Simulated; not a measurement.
# HfS: a line through a two-coordinate scan, part 2 of 2

One line of a two-coordinate grid on HfS (P-6m2, No. 187; 2 atoms in the cell): lattice constant c is varied, at lattice constant a (and b) = 3.636 Å.

DFT PBE, scalar-relativistic, plane waves, PAW.

**8. Grid point (3.636 Å, 3.452 Å)**

The input, input.yaml:

```yaml
crystal:
  lattice:
    - [3.6359, 0.0, 0.0]
    - [-1.81795, 3.1487817656, 0.0]
    - [0.0, 0.0, 3.451989144]
  atoms:
    - { symbol: Hf, position: [0.0, 0.0, 0.0] }
    - { symbol: S, position: [0.6666666667, 0.3333333333, 0.5] }
basis:
  ecutwfc: 420
kpoints:
  mp_grid: { grid: [15, 15, 14] }
hamiltonian:
  xc: pbe
  pseudopotentials: { kind: paw, paw: { folder: soft_1 } }
scf:
  occupations: { method: gaussian, width: 0.15 }
output:
  forces: true
  stress: true
  eigenvalues: true
```

On the command line:

```bash
$ dft run input.yaml --threads 1 --pin off --max-ram 2048MiB --backend cpu --events-out ev --progress --plain --runs-dir out
```

Standard output, cut to the lines that bear on the results:

```text
[...]
SCF converged after 8 iterations
Free energy (F): -16626.964245 eV
[...]
E sigma→0 (E₀):  -16626.963254 eV
Entropy (-TS):   -0.001981 eV (-0.990 meV/atom)
Fermi energy:    14.794116 eV
[...]
--- Forces (eV/Å), atoms counted from 1 ---
  atom   1  Hf    -0.00000000     0.00000000     0.00000000
  atom   2  S     -0.00000000     0.00000000     0.00000000
[...]
--- Stress (GPa, compression-positive) ---
      -16.657508      -0.000000       0.000000
        0.000000     -16.657508       0.000000
        0.000000       0.000000     -10.459109
  P = ⅓ Tr σ = -14.5914 GPa (-145.914 kbar)
--- Band table (eV; the first three rows and the last of 216) ---
  k-point 0: bands = ["-48.3043", "-16.9147", "-16.8033", "-16.8033", "-0.7792", "1.7346", "1.7346", "1.7358", "1.7358", "1.7476", "1.7789", "1.7914", "10.6223", "10.6223", "11.4136", "12.3695", "15.0536", "17.0359", "17.0359", "17.3483"]
[...]
```

It took 36 s on 1 thread of Arm Neoverse N1, shared host; peak memory 0.43 GiB.

That is 147 meV/atom from the zero.

**9. Grid point (3.636 Å, 3.590 Å)**

Edit input.yaml of step 8 so:

```diff
@@ -4,3 +4,3 @@
     - [-1.81795, 3.1487817656, 0.0]
-    - [0.0, 0.0, 3.451989144]
+    - [0.0, 0.0, 3.5901]
   atoms:
```

On the command line:

```bash
$ dft run input.yaml --threads 1 --pin off --max-ram 2048MiB --backend cpu --events-out ev --progress --plain --runs-dir out
```

Standard output, cut to the lines that bear on the results:

```text
Warning: RAYON_NUM_THREADS=1 ignored (pool sized by the plan → 1); use --threads N
[...]
[... 4 set-up lines as earlier in the session ...]
[...]
Crystal: 2 atoms, lattice volume = 41.102 Å³
Basis set: ecut = 420 eV, 767 PW (Γ), exchange–correlation on 50×50×48 points (8 copies of the dense FFT grid, shifted against one another)
Bands: 20, of which v1, the nominal top of the filled ones, is band 16 counted from 1 (15 counted from 0)
[... 1 set-up line as earlier in the session ...]
Space group: P-6m2 (ITA 187), of the structure as read, at distance tolerance 3.5e-5 Å
k-points: 216 of 3150 (time reversal used)
[...]
SCF iter   1: F=—  HF=-16627.078905 eV  |F-HF|=—  |Δ(HF+E_count)|=         —  Δρ=4.32e-2  dr2=1.02e0  ethr=3.10e-3  ⟨swp⟩=5.9  Hψ=19724  notcnv=0
[...]
SCF iter   7: F=-16626.827030 eV  HF=-16626.827030 eV  |F-HF|=8.33e-9  |Δ(HF+E_count)|=   4.57e-7  Δρ=1.06e-5  dr2=3.22e-8  ethr=3.13e-10  ⟨swp⟩=5.0  Hψ=25162  notcnv=0
[...]
SCF converged after 7 iterations
Free energy (F): -16626.827030 eV
[...]
E sigma→0 (E₀):  -16626.826159 eV
Entropy (-TS):   -0.001742 eV (-0.871 meV/atom)
Fermi energy:    14.207347 eV
[...]
--- Forces (eV/Å), atoms counted from 1 ---
  atom   1  Hf     0.00000000     0.00000000     0.00000000
  atom   2  S     -0.00000000     0.00000000     0.00000000
[...]
--- Stress (GPa, compression-positive) ---
      -18.215070      -0.000000      -0.000000
       -0.000000     -18.215070       0.000000
       -0.000000       0.000000     -16.965491
  P = ⅓ Tr σ = -17.7985 GPa (-177.985 kbar)
--- Band table (eV; the first three rows and the last of 216) ---
  k-point 0: bands = ["-49.1126", "-17.7493", "-17.5761", "-17.5761", "-1.1965", "0.9226", "0.9226", "0.9227", "0.9227", "0.9281", "0.9706", "0.9835", "10.2806", "10.2806", "10.5229", "11.6972", "14.3381", "16.2101", "16.2101", "16.4717"]
[...]
```

It took 29 s on 1 thread of Arm Neoverse N1, shared host; peak memory 0.44 GiB.

That is 215 meV/atom from the zero.

**10. The run at (3.636 Å, 3.728 Å)**

Edit input.yaml of step 9 so:

```diff
@@ -4,3 +4,3 @@
     - [-1.81795, 3.1487817656, 0.0]
-    - [0.0, 0.0, 3.5901]
+    - [0.0, 0.0, 3.7281]
   atoms:
```

On the command line:

```bash
$ dft run input.yaml --threads 1 --pin off --max-ram 2048MiB --backend cpu --events-out ev --progress --plain --runs-dir out
```

Standard output, cut to the lines that bear on the results:

```text
[...]
SCF converged after 7 iterations
Free energy (F): -16626.635933 eV
[...]
E sigma→0 (E₀):  -16626.635063 eV
Entropy (-TS):   -0.001740 eV (-0.870 meV/atom)
Fermi energy:    13.624533 eV
[...]
--- Forces (eV/Å), atoms counted from 1 ---
  atom   1  Hf    -0.00000000     0.00000000     0.00000000
  atom   2  S     -0.00000000     0.00000000     0.00000000
[...]
--- Stress (GPa, compression-positive) ---
      -19.212209       0.000000       0.000000
        0.000000     -19.212209       0.000000
        0.000000       0.000000     -21.525684
  P = ⅓ Tr σ = -19.9834 GPa (-199.834 kbar)
--- Band table (eV; the first three rows and the last of 216) ---
  k-point 0: bands = ["-49.8785", "-18.5299", "-18.3119", "-18.3119", "-1.5749", "0.1535", "0.1535", "0.1544", "0.1549", "0.1549", "0.2051", "0.2180", "9.7361", "9.9696", "9.9696", "10.9949", "13.7274", "15.4617", "15.4617", "15.6424"]
[...]
```

Run time: 32 s. Hardware: 1 thread of Arm Neoverse N1, shared host; peak memory 0.45 GiB.

On the map this point reads 311 meV/atom.

**11. Variant: scf.algorithm direct_min, n_extra_bands 2, ecutwfc left out**

Edit input.yaml of step 10 so:

```diff
@@ -8,4 +8,2 @@
     - { symbol: S, position: [0.6666666667, 0.3333333333, 0.5] }
-basis:
-  ecutwfc: 420
 kpoints:
@@ -17,5 +15,7 @@
   occupations: { method: gaussian, width: 0.15 }
+  algorithm: direct_min
+  n_extra_bands: 2
 output:
   forces: true
+  eigenvalues: true
   stress: true
-  eigenvalues: true
```

On the command line:

```bash
$ dft run input.yaml --threads 1 --pin off --max-ram 2048MiB --backend cpu --events-out ev --progress --plain --runs-dir out
```

Standard output, cut to the lines that bear on the results:

```text
Warning: RAYON_NUM_THREADS=1 ignored (pool sized by the plan → 1); use --threads N
scf.n_extra_bands = 2 over 16 filled bands (N_el = 32.0): the run solves 18 bands
[...]
[... 4 set-up lines as earlier in the session ...]
[...]
Crystal: 2 atoms, lattice volume = 42.682 Å³
Basis set: ecut = 420 eV, 829 PW (Γ), exchange–correlation on 50×50×50 points (8 copies of the dense FFT grid, shifted against one another)
Bands: 18, of which v1, the nominal top of the filled ones, is band 16 counted from 1 (15 counted from 0)
[... 2 set-up lines as earlier in the session ...]
k-points: 216 of 3150 (time reversal used)
[...]
SCF converged after 7 iterations
Stability not checked: this state was not tested for a lower state beside it, because a direct minimisation reached the state, and no test of it is asked (direct_minimisation; see scf.lower_state_search)
Free energy (F): -16626.635933 eV
[...]
E sigma→0 (E₀):  -16626.635063 eV
Entropy (-TS):   -0.001740 eV (-0.870 meV/atom)
Fermi energy:    13.624614 eV
[...]
--- Forces (eV/Å), atoms counted from 1 ---
  atom   1  Hf    -0.00000000     0.00000000     0.00000000
  atom   2  S     -0.00000000     0.00000000     0.00000000
[...]
--- Stress (GPa, compression-positive) ---
      -19.211981       0.000000       0.000000
        0.000000     -19.211981       0.000000
        0.000000       0.000000     -21.526314
  P = ⅓ Tr σ = -19.9834 GPa (-199.834 kbar)
--- Band table (eV; the first three rows and the last of 216) ---
  k-point 0: bands = ["-49.8783", "-18.5297", "-18.3117", "-18.3117", "-1.5749", "0.1541", "0.1541", "0.1550", "0.1556", "0.1556", "0.2058", "0.2188", "9.7362", "9.9697", "9.9697", "10.9950", "13.7274", "15.4617"]
[...]
```

Run time: 92 s. Hardware: 1 thread of Arm Neoverse N1, shared host; peak memory 0.62 GiB.

```
    run     ending  energy change  pressure (GPa)  gap (eV)  force (eV/Å)  cycles  time
step 10  converged              0           -20.0      0.00          0.00       7  32 s
variant  converged   0.0 meV/atom           -20.0      0.00          0.00       7  92 s
```

Energy and cycle count are those of the reference, so the change (solver and band count) left the result and the number of cycles as they were. Cost: 92 s against 32 s.

**12. The run at (3.636 Å, 3.866 Å)**

Edit input.yaml of step 10 so:

```diff
@@ -4,3 +4,3 @@
     - [-1.81795, 3.1487817656, 0.0]
-    - [0.0, 0.0, 3.7281]
+    - [0.0, 0.0, 3.8662]
   atoms:
```

On the command line:

```bash
$ dft run input.yaml --threads 1 --pin off --max-ram 2048MiB --backend cpu --events-out ev --progress --plain --runs-dir out
```

Standard output, cut to the lines that bear on the results:

```text
Warning: RAYON_NUM_THREADS=1 ignored (pool sized by the plan → 1); use --threads N
[...]
[... 4 set-up lines as earlier in the session ...]
[...]
Crystal: 2 atoms, lattice volume = 44.263 Å³
Basis set: ecut = 420 eV, 865 PW (Γ), exchange–correlation on 50×50×54 points (8 copies of the dense FFT grid, shifted against one another)
Bands: 20, of which v1, the nominal top of the filled ones, is band 16 counted from 1 (15 counted from 0)
[... 2 set-up lines as earlier in the session ...]
k-points: 216 of 3150 (time reversal used)
[...]
SCF iter   1: F=—  HF=-16626.689866 eV  |F-HF|=—  |Δ(HF+E_count)|=         —  Δρ=4.24e-2  dr2=1.17e0  ethr=3.10e-3  ⟨swp⟩=6.0  Hψ=19862  notcnv=0
[...]
SCF converged after 9 iterations
Free energy (F): -16626.406372 eV
[...]
E sigma→0 (E₀):  -16626.405400 eV
Entropy (-TS):   -0.001946 eV (-0.973 meV/atom)
Fermi energy:    13.021821 eV
[...]
--- Forces (eV/Å), atoms counted from 1 ---
  atom   1  Hf     0.00000000     0.00000000     0.00000000
  atom   2  S     -0.00000000     0.00000000     0.00000000
[...]
--- Stress (GPa, compression-positive) ---
      -19.701619      -0.000000      -0.000000
       -0.000000     -19.701619      -0.000000
       -0.000000      -0.000000     -24.841808
  P = ⅓ Tr σ = -21.4150 GPa (-214.150 kbar)
--- Band table (eV; the first three rows and the last of 216) ---
  k-point 0: bands = ["-50.6081", "-19.2652", "-19.0163", "-19.0163", "-1.9185", "-0.5805", "-0.5781", "-0.5781", "-0.5750", "-0.5750", "-0.5239", "-0.5112", "9.0361", "9.6856", "9.6856", "10.2736", "13.1991", "14.7760", "14.7760", "14.8558"]
[...]
```

Run time: 46 s. Hardware: 1 thread of Arm Neoverse N1, shared host; peak memory 0.46 GiB.

That is 425 meV/atom from the zero.

**13. Results**

What follows sums up all 2 parts.

| lattice constant c (Å) | step | energy (meV/atom) | slope (meV/atom per Å) | pressure (GPa) |
| --- | --- | --- | --- | --- |
| 3.038 | 3 | 237 | −1030 | 4.3 |
| 3.176 | 6 | 140 | −411 | −3.9 |
| 3.314 | 7 | 116 | 45 | −10.1 |
| 3.452 | 8 | 147 | 374 | −14.6 |
| 3.590 | 9 | 215 | 606 | −17.8 |
| 3.728 | 10 | 311 | 769 | −20.0 |
| 3.866 | 12 | 425 | 888 | −21.4 |

Energies count from the relaxed crystal. Slopes come from the forces (and the stress, where the cell changes), not from differences of energies.

```
                                                                                            run                     outcome
                                                   step 4, run with max_iter 1 (against step 3)  not converged, 1 SCF cycle
step 11, run with scf.algorithm direct_min, n_extra_bands 2, ecutwfc left out (against step 10)                0.0 meV/atom
```

**Reading.** The lowest point of the line is at 3.314 Å, 116 meV/atom from the zero. Energies and slopes round the minimum, fitted together, put the minimum at 3.2980 Å, with a curvature of about 2900 meV/atom per Å². The highest point computed, at 3.866 Å, lies 309 meV/atom above the lowest. This is one cut through a surface in two coordinates; the map's lowest point lies off it. The runs treat Hf without spin-orbit coupling.
